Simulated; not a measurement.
WP2

Level of theory: DFT, PBE with spin–orbit coupling, two-component spinors; plane waves to 420 eV with PAW datasets, Γ-centred 10×10×6 mesh, 0.05 eV Gaussian smearing; PAW files: the program's generated set soft_2.

```
P W
1.0
     1.59389   -5.60941    0.00000
     1.59389    5.60941    0.00000
     0.00000    0.00000    4.99957
P W
4 2
Direct
  0.56967 0.43033 0.38272
  0.43033 0.56967 0.88272
  0.70188 0.29812 0.70018
  0.29812 0.70188 0.20018
  0.90664 0.09336 0.50011
  0.09336 0.90664 0.00011
```

The chain of runs began from a cell as deposited in COD, expanded in volume.

The run above is the reference. The same cell was run again with other input settings; several of them aren't fit for production, so the rows show the settings' effect and aren't properties of the material.

| keys changed | outcome | ΔE (meV/atom) | P (GPa) | gap on the mesh (eV) | cell moment (μB) | largest force component (eV/Å) | SCF iterations | rough core-seconds | new warnings |
| --- | --- | --- | --- | --- | --- | --- | --- | --- | --- |
| none (reference) | converged | 0.0 | 0.0 | metal | 0.00 (no moment typed) | 0.002 | – | – | – |
| scf.occupations.method: "gaussian" → "methfessel_paxton"; scf.occupations.width: 0.05 → 0.2; kpoints.mp_grid.shift: [0.5, 0.5, 0.5] | converged | 0.0 | 0.0 | metal | 0.00 (no moment typed) | 0.009 | 8 | 90 | – |
| scf.mixing.preconditioner: "resta"; scf.lower_state_search: "standard"; hamiltonian.xc: "pbe" → "revpbe" | converged | – | 1.9 | metal | 0.00 (no moment typed) | 0.019 | 9 | 140 | – |
| basis.ecutwfc: 420 → "400 eV"; scf.occupations.method: "gaussian" → "cold"; scf.occupations.width: 0.05 → 0.3; scf.mixing.preconditioner: "kerker_dos" | converged | 0.0 | 0.0 | metal | 0.00 (no moment typed) | 0.022 | 8 | 120 | cutoff below recommended |
| scf.convergence.dr2_threshold: 1e-06; hamiltonian.xc: "pbe" → "revpbe" | converged | – | 1.9 | metal | 0.00 (no moment typed) | 0.019 | 7 | 120 | force scf threshold loose; stress scf threshold loose |
| kpoints.mp_grid.grid: [10, 10, 6] → [15, 15, 9] | converged | -0.3 | 0.0 | metal | 0.00 (no moment typed) | 0.008 | 8 | 500 | – |
| scf.occupations.method: "gaussian" → "cold"; scf.occupations.width: 0.05 → 0.15 | converged | 0.0 | 0.0 | metal | 0.00 (no moment typed) | 0.009 | 8 | 130 | – |
| hamiltonian.xc: "pbe" → "lda" | converged | – | -8.7 | metal | 0.00 (no moment typed) | 0.152 | 8 | 130 | – |
| scf.mixing.algorithm: "broyden"; scf.mixing.beta: 0.3; scf.mixing.ndim: 16 | converged | 0.0 | 0.0 | metal | 0.00 (no moment typed) | 0.002 | 11 | 240 | – |

ΔE is the energy with the smearing extrapolated to zero. It is left out where the change alters the Hamiltonian or the spin treatment. The varied runs start from atomic densities (corrected by the program's trained start where that serves), with the default search for lower states unless a row changes it.

Question: What happens with these changes: hamiltonian.hubbard: {"sites": [{"species": "W", "l": "d", "u_eff": 4.0}], "double_counting": "amf"}; scf.eigensolver.kind: "davidson"; basis.precision: "f64"?

Answer: outcome converged, P (GPa) 1.2, gap on the mesh (eV) metal, cell moment (μB) 0.00 (no moment typed), largest force component (eV/Å) 0.162, SCF iterations 9, rough core-seconds 250, new warnings filled band counts differ across k points.

Hardware used for the timed runs behind this: 4 threads of Arm Neoverse V2. The hosts were shared with other jobs. The program was a development build.
